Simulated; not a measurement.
Runs of the program on Bi2Se3 (Paraguanajuatite). It takes space group R-3m (No. 166, trigonal). The conventional cell has a = 4.143 Å, b = 4.143 Å, c = 28.636 Å, α = 90.00°, β = 90.00°, γ = 120.00°. Bi (site symmetry 3m) is surrounded by 6 Se at 2.85 to 3.07 Å. Se (site symmetry 3m) is surrounded by 3 Bi at 2.85 Å. Se (site symmetry -3m) has 6 Bi at 3.07 Å as nearest neighbours.

```csv
task,level,cell,cutoff (eV),gap on the mesh (eV),pressure (GPa),largest force (eV/Å)
band structure,BLYP,as given,208,0.27,(d),0.31
band structure,revPBE,as given,207,0.27,(b),0.16
band structure,r2SCAN,as given,207,0.49,1.4,0.08
band structure,PBEsol,as given,207,0.14,-0.3,0.15
band structure,LDA,as given,208,0.10,-1.8,(c)
band structure,PBE,as given,207,0.22,2.6,0.16
single point,PBE,strain_shear_xy = 0,207,0.22,2.6,0.16
band structure,RPBE,as given,207,0.29,(a),0.16
```

Alike in all rows: potentials or basis all-electron LAPW, scalar-relativistic; no spin polarisation; k mesh 8 × 8 × 8; smearing fermi-dirac 0.05 eV; basis error allowed 0.002 eV/atom.

**Question.** Estimate the missing entries.

**Answer.** (a) 4.2; (b) 3.8; (c) 0.12; (d) 6.3.

Caveats: spin-orbit coupling is left out, which as a rule narrows the gap of such compounds by several tenths of an eV.

A k mesh can miss the band edges, and the runs leave out spin-orbit coupling on Bi, Se.

Cost: 8 timed runs behind this (inputs of 5 atoms) took 31 to 60 s of wall time each (median 35 s), on 4 threads of AMD EPYC 7R43 (Zen 3). For example: revPBE band structure, 31 s; RPBE band structure, 32 s; PBE single point, 33 s; r2SCAN band structure, 37 s; PBE band structure, 44 s; LDA band structure, 60 s. Each time covers all that its run computed. The hosts were shared with other jobs. The program was a development build.
